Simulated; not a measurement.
A sound run on MgPd (Pm-3m), total moment held at 0.75 μB (DFT, PBE, all-electron LAPW, scalar-relativistic):

```yaml
crystal:
  lattice:
    - [3.16, 0.0, 0.0]
    - [0.0, 3.16, 0.0]
    - [0.0, 0.0, 3.16]
  atoms:
    - { symbol: Mg, position: [0.0, 0.0, 0.0] }
    - { symbol: Pd, position: [0.5, 0.5, 0.5], spin: 0.75 }
magnetization:
  spin_polarized: true
  initial_magnetization: 0.75
  spin_locking: { lock_magnetization: hard }
kpoints:
  mp_grid: { grid: [10, 10, 10] }
scf:
  occupations: { method: fermi_dirac, width: 0.05 }
  lower_state_search: "off"
hamiltonian:
  xc: pbe
  pseudopotentials: { kind: all_electron, lapw: { basis_error: 0.001 } }
output:
  forces: true
  stress: true
  eigenvalues: false
```

It converged in 9 iterations. Site moments (μB): Mg1 0.11, Pd2 0.46. Cell moment 0.75 μB. Pressure 4.31 GPa.

The input is then changed, output keys apart:

```diff
-  lattice:
-    - [3.16, 0.0, 0.0]
-    - [0.0, 3.16, 0.0]
-    - [0.0, 0.0, 3.16]
+  LATTICE: [[3.16, 0.0, 0.0], [0.0, 3.16, 0.0], [0.0, 0.0, 3.16]]
+  max_iter: 60
```

What happens?

The input was rejected before any iteration. The fault put in on purpose is a misspelt key; the log may name another complaint first.
```
Error: YAML parse error: error: line 2 column 3: unknown field `LATTICE`, expected one of checkpoint, saddle_side, structure_sha256, lattice, periodic, space_group, setting, atoms, reduce_to_primitive, conventional_axes, supercell, defects, symmetry, host
 --> <input>:2:3
  |
1 | crystal:
2 |   LATTICE: [[3.16, 0.0, 0.0], [0.0, 3.16, 0.0], [0.0, 0.0, 3.16]]
  |   ^ unknown field `LATTICE`, expected one of checkpoint, saddle_side, structure_sha256, lattice, periodic, space_group, setting, atoms, reduce_to_primitive, conventional_axes, supercell, defects, symmetry, host
3 |   atoms:
4 |     - { symbol: Mg, position: [0.0, 0.0, 0.0] }
  |
```
